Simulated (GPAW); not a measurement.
# HfSeS (P3m1) in GPAW: reference runs

Reference runs on HfSeS: the cell as given and a disturbed copy.

Everything below comes from runs of GPAW 26.7.0. Logs are shortened: lines on timing, memory, paths and dates and some standing lists are left out, and cuts for length are marked. The log counts tension as positive stress, the text compression.

### Step 1. The structure

Symmetry: P3m1, No. 156, trigonal system. Conventional cell: a = 3.702 Å, b = 3.702 Å, c = 6.283 Å, α = 90.00°, β = 90.00°, γ = 120.00°. Around Hf (site symmetry 3m) lie 3 S at 2.54 Å and 3 Se at 2.67 Å. Around Se (site symmetry 3m) lie 3 Hf at 2.67 Å. S (site symmetry 3m) has 3 Hf at 2.54 Å as nearest neighbours.

The cell comes from a database or a generator and needn't be the stable form of this composition.

### Step 2. Single point, PBE

run.py

```python
from ase import Atoms
from ase.dft.bandgap import bandgap
from ase.io import write
from ase.units import Bohr, GPa
from gpaw import GPAW, PW
from gpaw.elf import elf_from_dft_calculation

atoms = Atoms(['Hf', 'Se', 'S'],
              cell=[[3.7020407655, 0.0, 0.0],
                    [-1.8510203828, 3.2060613488, 0.0],
                    [0.0, 0.0, 6.2831612907]],
              scaled_positions=[[0.0, 0.0, 0.98812109],
                                [0.3333333333, 0.6666666667, 0.24248426],
                                [0.6666666667, 0.3333333333, 0.76939465]],
              pbc=True)

calc = GPAW(mode=PW(600),
            xc='PBE',
            kpts={'size': (8, 8, 5), 'gamma': True},
            occupations={'name': 'fermi-dirac', 'width': 0.05},
            nbands=24,
            convergence={'density': 1e-05, 'energy': 1e-05},
            maxiter=150,
            txt='gpaw.txt')
atoms.calc = calc
energy = atoms.get_potential_energy()
forces = atoms.get_forces()
stress = atoms.get_stress()
calc.write('gs.gpw')
write('result.traj', atoms)
print(f'Energy: {energy:.6f} eV')
print('Forces (eV/A):')
print(forces.round(4))
print('Stress (GPa):', (stress / GPa).round(3))
print('Fermi level:', round(calc.get_fermi_level(), 4), 'eV')
print(f'Gap: {bandgap(calc)[0]:.4f} eV, direct: {bandgap(calc, direct=True)[0]:.4f} eV')

# fields on the real-space grid
write('density.cube', atoms, data=calc.get_pseudo_density() * Bohr**3)
write('potential.cube', atoms, data=calc.get_electrostatic_potential())
write('elf.cube', atoms, data=elf_from_dft_calculation(calc).data)
```

Potentials or basis: GPAW PAW data sets (gpaw-data 1.2.1), pw.

The run is started by

```console
> OMP_NUM_THREADS=1 python run.py
```

gpaw.txt:

```text
__  _  _
 | _ |_)|_||  |
 |__||  | ||/\| - 26.7.0

Input parameters:
  mode=PW(ecut=600.0),
  convergence={'density': 1e-05, 'energy': 1e-05},
  kpts=MonkhorstPack(size=(8, 8, 5), gamma=True),
  maxiter=150,
  nbands=24,
  occupations=Occupations(name='fermi-dirac', width=0.05),
  xc=XC(name='PBE')

Diagonalizing LCAO Hamiltonian
Converting LCAO to pw mode

       Hf
            S

        Se

Atoms  # Å, Bohr magnetons
|   | symbol |         x |        y |        z |    initial magnetic moments |
|---|--------|-----------|----------|----------|-----------------------------|
| 0 |     Hf |  0.000000 | 0.000000 | 6.208524 | ( 0.0000,  0.0000,  0.0000) |
| 1 |     Se | -0.000000 | 2.137374 | 1.523568 | ( 0.0000,  0.0000,  0.0000) |
| 2 |      S |  1.851020 | 1.068687 | 4.834231 | ( 0.0000,  0.0000,  0.0000) |

Unit cell  # Å
| periodic |         x |        y |        z |  lengths |     angles |
|----------|-----------|----------|----------|----------|------------|
|      yes |  3.702041 | 0.000000 | 0.000000 | 3.702041 |  90.000000 |
|      yes | -1.851020 | 3.206061 | 0.000000 | 3.702041 |  90.000000 |
|      yes |  0.000000 | 0.000000 | 6.283161 | 6.283161 | 120.000000 |

Number of symmetries: 6
Symmetry operations  # r_c * U_cc + t_c -> r_c
|   | kind |            matrix            |
|---|------|------------------------------|
| 0 |  σ   |  1, 1, 0,  0,-1, 0,  0, 0, 1 |
| 1 |  E   |  1, 0, 0,  0, 1, 0,  0, 0, 1 |
| 2 |  C3  |  0, 1, 0, -1,-1, 0,  0, 0, 1 |
| 3 |  σ   |  0,-1, 0, -1, 0, 0,  0, 0, 1 |
| 4 |  σ   | -1, 0, 0,  1, 1, 0,  0, 0, 1 |
| 5 |  C3  | -1,-1, 0,  1, 0, 0,  0, 0, 1 |

BZ-sampling:
  Number of BZ points: 320
  Number of IBZ points: 40

  Monkhorst-Pack size: [8, 8, 5]
  Monkhorst-Pack shift: [0.0625, 0.0625, 0.0]

K-points  # in reciprocal-cell coordinates
|     |                                coordinates |     weight |
|-----|--------------------------------------------|------------|
|   0 | (  0.00000000,   0.00000000,   0.00000000) | 0.00312500 |
|   1 | (  0.00000000,   0.00000000,   0.20000000) | 0.00625000 |
|   2 | (  0.00000000,   0.00000000,   0.40000000) | 0.00625000 |
|   3 | (  0.12500000,   0.00000000,  -0.40000000) | 0.01875000 |
|   4 | (  0.12500000,   0.00000000,  -0.20000000) | 0.01875000 |
|   5 | (  0.12500000,   0.00000000,   0.00000000) | 0.01875000 |
|   6 | (  0.12500000,   0.00000000,   0.20000000) | 0.01875000 |
|   7 | (  0.12500000,   0.00000000,   0.40000000) | 0.01875000 |
|   8 | (  0.25000000,  -0.12500000,   0.00000000) | 0.01875000 |
|   9 | (  0.25000000,  -0.12500000,   0.20000000) | 0.03750000 |
| ... |                                            |            |
|  39 | (  0.50000000,   0.50000000,   0.40000000) | 0.01875000 |

Plane wave coefficients: 2517
Cutoff: 600.0 eV

Spin-components: 1 (collinear spins)
Bands:           24
Projectors:      16
Spin-degeneracy: 2
Datatype:        complex128

Parallelization:
  kpt:    1
  domain: 1
  band:   1

Density:
  Valence electrons: 24.0
  Components: 1
  Grid points: [21 21 36]
  Charge: 0.0  # |e|

Potential:
  Grid points: [21 21 36]

species:
  Hf:
    name:    Hafnium
    Z:       72.0
    valence: 12
    core:    60
    charge:  0.0  # [|e|]
    compensation charges:
      type: gauss
      rc: 0.41  # [Å]
      lmax: 2
    cutoffs:
      filter: 2.36  # [Å]
      core: 4.02  # [Å]
    projectors
    | kind |    occ | energy [eV] | rcut [Å] |
    |------|--------|-------------|----------|
    |   5s |  2.000 |     -66.831 |    1.397 |
    |   6s |  2.000 |      -5.097 |    1.397 |
    |   5p |  6.000 |     -35.599 |    1.307 |
    |   6p |  0.000 |      -1.401 |    1.307 |
    |   5d |  2.000 |      -2.699 |    1.334 |
    |    d |        |      24.513 |    1.334 |

    Using partial waves for Hf as LCAO basis

  Se:
    name:    Selenium
    Z:       34.0
    valence: 6
    core:    28
    charge:  0.0  # [|e|]
    compensation charges:
      type: gauss
      rc: 0.27  # [Å]
      lmax: 2
    cutoffs:
      filter: 1.77  # [Å]
      core: 2.67  # [Å]
    projectors
    | kind |    occ | energy [eV] | rcut [Å] |
    |------|--------|-------------|----------|
    |   4s |  2.000 |     -17.277 |    0.847 |
    |   4p |  4.000 |      -6.512 |    1.005 |
    |    s |        |       9.935 |    0.847 |
    |    p |        |      20.699 |    1.005 |
    |    d |        |       0.000 |    0.847 |

    Using partial waves for Se as LCAO basis

  S:
    name:    Sulfur
    Z:       16.0
    valence: 6
    core:    10
    charge:  0.0  # [|e|]
    compensation charges:
      type: gauss
      rc: 0.24  # [Å]
      lmax: 2
    cutoffs:
      filter: 1.77  # [Å]
      core: 1.66  # [Å]
    projectors
    | kind |    occ | energy [eV] | rcut [Å] |
    |------|--------|-------------|----------|
    |   3s |  2.000 |     -17.254 |    0.974 |
    |   3p |  4.000 |      -7.008 |    0.979 |
    |    s |        |       9.957 |    0.974 |
    |    p |        |      20.203 |    0.979 |
    |    d |        |       0.000 |    0.900 |

    Using partial waves for S as LCAO basis

Reference energy: -486847.267303  # eV

eigensolver:
  PPCG
  Converge bands: occupied
  niter=2

density mixing:
  MSR1-Mixer
  Pratt-step length: 0.05
  Maximum mixing coefficient: 0.75
  Old densities: 10
  SVD Regularization: 0.005
  Good broyden scale: 1.0
  Trust region scale: 1.0
  Backstep threshold: 4.0
  History deletion threshold: 6.0
  Fourier metric: weight=20.0, sigma=0.015

occupation numbers:
  Fermi-Dirac:
    width: 0.0500  # eV

poisson solver:
  ecut: 4800.0  # eV

xc functional:
  name: PBE with 2 nearest neighbor stencil

convergence criteria:
- Maximum integral of absolute [dens]ity change: 1e-05 electrons / valence electron
- Maximum [total energy] change in last 3 cyles: 1e-05 eV / valence electron
- Maximum integral of absolute [eigenst]ate change: 4e-08 eV^2 / valence electron
maximum number of iterations: 150

SCF iterations
|iter     | |      energy | eigst |  dens |
|---------|-|-------------|-------|-------|
|iter:   1| |  -20.131172 | -0.14 |       |
|iter:   2| |  -19.972401 | -2.03 | -1.04 |
|iter:   3| |  -19.470009 | -1.49 | -1.09 |
|iter:   4| |  -19.472744 | -2.69 | -1.60 |
|iter:   5| |  -19.472656 | -3.42 | -1.88 |
|iter:   6| |  -19.470856 | -3.75 | -2.10 |
|iter:   7| |  -19.470853 | -5.18 | -3.16 |
|iter:   8| |  -19.470846c| -6.28 | -3.44 |
|iter:   9| |  -19.470846c| -7.24 | -3.89 |
|iter:  10| |  -19.470846c| -7.62c| -4.60 |
|iter:  11| |  -19.470846c| -8.29c| -5.37c|

Converged in 11 steps
Energy contributions relative to reference atoms: (reference = -486847.267303)

Energy contributions:
  Kinetic:          24.295505
  Coulomb:         -26.156462
  Zero:             -0.331673
  External:          0.000000
  Xc:              -17.278210
  Entropy:          -0.000013
  Spinorbit:         0.000000
  ----------------------------
  Free energy:     -19.470853
  Extrapolated:    -19.470846

dipole moment: (-7.231731, -11.357115, 21.051516)  # |e|*Ang

Fermi level: 5.559
Eigenvalues  # (at kpt = [0.000, 0.000, 0.000])
| band index |      eig [eV] | occ [0-2] |
|------------|---------------|-----------|
|          0 |       -57.107 |     2.000 |
|        ... |               |           |
|          4 |        -8.150 |     2.000 |
|          5 |        -6.695 |     2.000 |
|          6 |         0.377 |     2.000 |
|          7 |         2.243 |     2.000 |
|          8 |         2.243 |     2.000 |
|          9 |         4.845 |     2.000 |
[... 8 lines left out ...]
|         18 |        10.680 |     0.000 |
|         19 |        14.392 |     0.000 |
|        ... |               |           |
|         23 |        18.460 |     0.000 |

Gap: 0.810 eV
Transition (v -> c):
  (s=0, k=0, n=11, [0.00, 0.00, 0.00]) -> (s=0, k=39, n=12, [0.50, 0.50, 0.40])
Direct/indirect transitions are different
Direct gap: 1.625 eV
Transition at: (s=0, k=0, n=11, [0.00, 0.00, 0.00])

Forces  # eV/Ang
|       x |        y |        z |
|---------|----------|----------|
| 0.00000 |  0.00000 | -0.07714 |  # Hf   0
| 0.00000 | -0.00000 |  0.32184 |  # Se   1
| 0.00000 |  0.00000 | -0.24488 |  # S    2

Stress tensor  # eV/Ang^3
|         x |         y |         z |
|-----------|-----------|-----------|
| -0.009912 | -0.000000 | -0.000000 |
| -0.000000 | -0.009912 |  0.000000 |
| -0.000000 |  0.000000 | -0.015847 |

# Writing to gs.gpw (mode='')
```

It took 51 s on 1 thread of Intel Xeon Platinum 8259CL at 2.50GHz (Skylake/Cascade Lake), shared host; peak memory 0.21 GiB.

Results:

```yaml
Free_energy: -19.4709 eV
Pressure: 1.9 GPa
Largest_force: 0.322 eV/Å
Band_gap_on_the_k_mesh: 0.81 eV, indirect (least direct gap 1.62 eV)
```

Forces in eV/Å, atoms in the order of the input:
```
Hf   0.000  0.000 -0.077
Se   0.000  0.000  0.322
S    0.000  0.000 -0.245
```

Stress tensor (GPa, compression positive):
```
1.59 0.00 0.00
0.00 1.59 0.00
0.00 0.00 2.54
```

Caveat: spin-orbit coupling is left out, which moves the levels of the heavy elements; an odd mesh through Γ misses points on the zone boundary, where band edges often lie; this functional lacks dispersion, which binds the layers, so the pressure and a relaxed spacing across them are unreliable.

### Step 3. Single point, PBE (atoms moved at random, drawn with an rms of 0.05 Å)

run.py

```python
from ase.dft.bandgap import bandgap
from ase.io import read, write
from ase.units import GPa
from gpaw import GPAW, PW

atoms = read('HfSeS.xyz')

calc = GPAW(mode=PW(600),
            xc='PBE',
            kpts={'size': (8, 8, 5), 'gamma': True},
            occupations={'name': 'fermi-dirac', 'width': 0.05},
            nbands=24,
            convergence={'density': 1e-05, 'energy': 1e-05},
            maxiter=150,
            txt='gpaw.txt')
atoms.calc = calc
energy = atoms.get_potential_energy()
forces = atoms.get_forces()
stress = atoms.get_stress()
calc.write('gs.gpw')
write('result.traj', atoms)
print(f'Energy: {energy:.6f} eV')
print('Forces (eV/A):')
print(forces.round(4))
print('Stress (GPa):', (stress / GPa).round(3))
print('Fermi level:', round(calc.get_fermi_level(), 4), 'eV')
print(f'Gap: {bandgap(calc)[0]:.4f} eV, direct: {bandgap(calc, direct=True)[0]:.4f} eV')
```

HfSeS.xyz

```xyz
3
Lattice="3.7020407655 0.0000000000 0.0000000000 -1.8510203828 3.2060613488 0.0000000000 0.0000000000 0.0000000000 6.2831612907" Properties=species:S:1:pos:R:3 pbc="T T T"
Hf     0.0007959388      0.0022121823      6.1880028130
Se     0.0045127877      2.1731325034      1.5535430449
S      1.8939214821      1.1170719255      4.7838042287
```

Potentials or basis: GPAW PAW data sets (gpaw-data 1.2.1), pw.

The run is started by

```console
> OMP_NUM_THREADS=1 python run.py
```

gpaw.txt:

```text
__  _  _
 | _ |_)|_||  |
 |__||  | ||/\| - 26.7.0

Input parameters:
  mode=PW(ecut=600.0),
  convergence={'density': 1e-05, 'energy': 1e-05},
  kpts=MonkhorstPack(size=(8, 8, 5), gamma=True),
  maxiter=150,
  nbands=24,
  occupations=Occupations(name='fermi-dirac', width=0.05),
  xc=XC(name='PBE')

Diagonalizing LCAO Hamiltonian
Converting LCAO to pw mode

       Hf
            S

        Se

Atoms  # Å, Bohr magnetons
|   | symbol |        x |        y |        z |    initial magnetic moments |
|---|--------|----------|----------|----------|-----------------------------|
| 0 |     Hf | 0.000796 | 0.002212 | 6.188003 | ( 0.0000,  0.0000,  0.0000) |
| 1 |     Se | 0.004513 | 2.173133 | 1.553543 | ( 0.0000,  0.0000,  0.0000) |
| 2 |      S | 1.893921 | 1.117072 | 4.783804 | ( 0.0000,  0.0000,  0.0000) |

Unit cell  # Å
| periodic |         x |        y |        z |  lengths |     angles |
|----------|-----------|----------|----------|----------|------------|
|      yes |  3.702041 | 0.000000 | 0.000000 | 3.702041 |  90.000000 |
|      yes | -1.851020 | 3.206061 | 0.000000 | 3.702041 |  90.000000 |
|      yes |  0.000000 | 0.000000 | 6.283161 | 6.283161 | 120.000000 |

Number of symmetries: 1
Symmetry operations  # r_c * U_cc + t_c -> r_c
|   | kind |            matrix            |
|---|------|------------------------------|
| 0 |  E   |  1, 0, 0,  0, 1, 0,  0, 0, 1 |

BZ-sampling:
  Number of BZ points: 320
  Number of IBZ points: 162

  Monkhorst-Pack size: [8, 8, 5]
  Monkhorst-Pack shift: [0.0625, 0.0625, 0.0]

[... 148 lines left out ...]
SCF iterations
|iter     | |      energy | eigst |  dens |
|---------|-|-------------|-------|-------|
|iter:   1| |  -20.144371 | -0.16 |       |
|iter:   2| |  -19.976233 | -2.05 | -1.04 |
|iter:   3| |  -19.465690 | -1.51 | -1.09 |
|iter:   4| |  -19.468491 | -2.73 | -1.59 |
|iter:   5| |  -19.470743 | -3.46 | -1.88 |
|iter:   6| |  -19.468082 | -3.74 | -2.09 |
|iter:   7| |  -19.468079 | -5.18 | -3.16 |
|iter:   8| |  -19.468070c| -6.27 | -3.44 |
|iter:   9| |  -19.468071c| -7.26 | -3.91 |
|iter:  10| |  -19.468071c| -7.55c| -4.57 |
|iter:  11| |  -19.468071c| -8.24c| -5.36c|

Converged in 11 steps
Energy contributions relative to reference atoms: (reference = -486847.267303)

Energy contributions:
  Kinetic:          19.942333
  Coulomb:         -22.480116
  Zero:             -0.331477
  External:          0.000000
  Xc:              -16.598793
  Entropy:          -0.000035
  Spinorbit:         0.000000
  ----------------------------
  Free energy:     -19.468088
  Extrapolated:    -19.468071

dipole moment: (-7.090104, -11.101102, 20.573163)  # |e|*Ang

Fermi level: 5.571
Eigenvalues  # (at kpt = [0.000, 0.000, 0.000])
| band index |      eig [eV] | occ [0-2] |
|------------|---------------|-----------|
|          0 |       -57.151 |     2.000 |
|        ... |               |           |
|          4 |        -8.053 |     2.000 |
|          5 |        -6.668 |     2.000 |
|          6 |         0.371 |     2.000 |
|          7 |         2.370 |     2.000 |
|          8 |         2.433 |     2.000 |
|          9 |         4.868 |     2.000 |
[... 8 lines left out ...]
|         18 |        10.716 |     0.000 |
|         19 |        14.409 |     0.000 |
|        ... |               |           |
|         23 |        18.223 |     0.000 |

Gap: 0.655 eV
Transition (v -> c):
  (s=0, k=0, n=11, [0.00, 0.00, 0.00]) -> (s=0, k=20, n=12, [0.00, 0.50, 0.40])
Direct/indirect transitions are different
Direct gap: 1.576 eV
Transition at: (s=0, k=0, n=11, [0.00, 0.00, 0.00])

Forces  # eV/Ang
|        x |        y |        z |
|----------|----------|----------|
|  0.07875 |  0.13459 |  0.13626 |  # Hf   0
|  0.09019 |  0.00480 | -0.23121 |  # Se   1
| -0.16895 | -0.13940 |  0.09476 |  # S    2

Stress tensor  # eV/Ang^3
|         x |         y |         z |
|-----------|-----------|-----------|
|  0.001041 |  0.001812 | -0.005069 |
|  0.001812 | -0.001518 | -0.002719 |
| -0.005069 | -0.002719 |  0.001376 |

# Writing to gs.gpw (mode='')
```

Wall time 2.9 min (1 thread of Intel Xeon Platinum 8259CL at 2.50GHz (Skylake/Cascade Lake), shared host); peak memory 0.41 GiB.

Results:

| Quantity | Value |
| --- | --- |
| Free energy | -19.4681 eV |
| Pressure | 0.0 GPa |
| Largest force | 0.248 eV/Å |
| Band gap on the k mesh | 0.66 eV, indirect (least direct gap 1.58 eV) |

Forces on the atoms (eV/Å):
```
Hf   0.079  0.135  0.136
Se   0.090  0.005 -0.231
S   -0.169 -0.139  0.095
```

Levels at points of the mesh, in eV from the valence-band top:
| k point | band 8 | band 9 | band 10 | band 11 | band 12 | band 13 | band 14 | band 15 | band 16 | band 17 |
| --- | --- | --- | --- | --- | --- | --- | --- | --- | --- | --- |
| (0.00, 0.00, 0.00) | -2.88 | -2.82 | -0.39 | -0.03 | 0.00 | 1.58 | 1.64 | 2.03 | 4.46 | 4.86 |
| (0.00, 0.50, 0.00) | -3.18 | -2.73 | -2.64 | -2.09 | -1.26 | 0.79 | 3.44 | 3.52 | 5.26 | 5.65 |
| (0.50, 0.00, 0.00) | -3.23 | -2.81 | -2.76 | -2.02 | -1.21 | 0.84 | 3.47 | 3.58 | 5.34 | 5.70 |
| (0.50, 0.50, 0.00) | -3.18 | -2.75 | -2.66 | -2.08 | -1.24 | 0.80 | 3.44 | 3.53 | 5.31 | 5.57 |

Caveat: spin-orbit coupling is left out, which moves the levels of the heavy elements; an odd mesh through Γ misses points on the zone boundary, where band edges often lie.
